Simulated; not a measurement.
Crystal: BaCo2As2.

```
Ba As Co
1.0
    -2.00097    2.00097    6.19561
     2.00097   -2.00097    6.19561
     2.00097    2.00097   -6.19561
Ba As Co
1 2 2
Direct
  0.00000 0.00000 0.00000
  0.34292 0.34292 0.00000
  0.65708 0.65708 0.00000
  0.25000 0.75000 0.50000
  0.75000 0.25000 0.50000
```

The cell is a database's computed one.

- Program: an electronic-structure code
- Task: relaxation of cell and atoms
- Functional: BLYP
- Dispersion: D3(BJ)
- Potentials or basis: built-in PAW
- Cutoff: 420 eV (not typed: the program's choice for these potentials)
- k mesh: 9 × 9 × 9
- Occupations: fermi-dirac, width 0.05 eV
- Spin: collinear spin, ferromagnetic start
- Starting moments: [0.0, 0.0, 0.0, 2.0, 2.0] μB

At the start: volume 19.85 Å³/atom.

**Question.** How do energy, volume and symmetry change on relaxing?

**Answer.** It ends after 8 steps and the volume is 19.10 Å³/atom (-3.7 %); space group I4/mmm (No. 139, to 0.05 Å); moment 0.78 μB per cell.

Step by step:
```
step  energy change (eV)  largest force (eV/Å)  volume (Å³)
   1              0.0000                0.7387        99.23
   2             -0.0622                0.0847        93.92
   3             -0.0774                0.0717        95.58
   4             -0.0818                0.0366        95.87
   5             -0.0835                0.0050        95.75
   6             -0.0837                0.0407        95.51
   7             -0.0839                0.0027        95.52
   8             -0.0831                0.0027        95.52
```

Final structure:
```yaml
crystal:
  lattice:
    - [-1.94938, 1.94938, 6.28385]
    - [1.94938, -1.94938, 6.28385]
    - [1.94938, 1.94938, -6.28385]
  atoms:
    - { symbol: Ba, position: [0.00000, 0.00000, 0.00000] }
    - { symbol: As, position: [0.35014, 0.35014, 0.00000] }
    - { symbol: As, position: [0.64986, 0.64986, 0.00000] }
    - { symbol: Co, position: [0.25000, 0.75000, 0.50000] }
    - { symbol: Co, position: [0.75000, 0.25000, 0.50000] }
```

Caveat: the plane-wave basis is chosen anew once the cell has moved, so the energies of steps on either side of that aren't comparable; pairwise dispersion overbinds metals, which lowers pressure and volume; the PAW data sets come from PBE, with cores solved anew for the run's functional, which leaves a small shift of forces and pressure.

The BLYP+D3(BJ) cell relaxation behind this (5 atoms in its input) needed 90 s on 2 threads of AMD EPYC 9R45 (Zen 5), with a peak memory of 0.85 GiB. The command was `dft run input.yaml --threads 2 --pin off --max-ram 5632MiB --backend cpu --events-out ev --progress --plain --runs-dir out`. The host was shared, so the time is rough. The program was a development build.
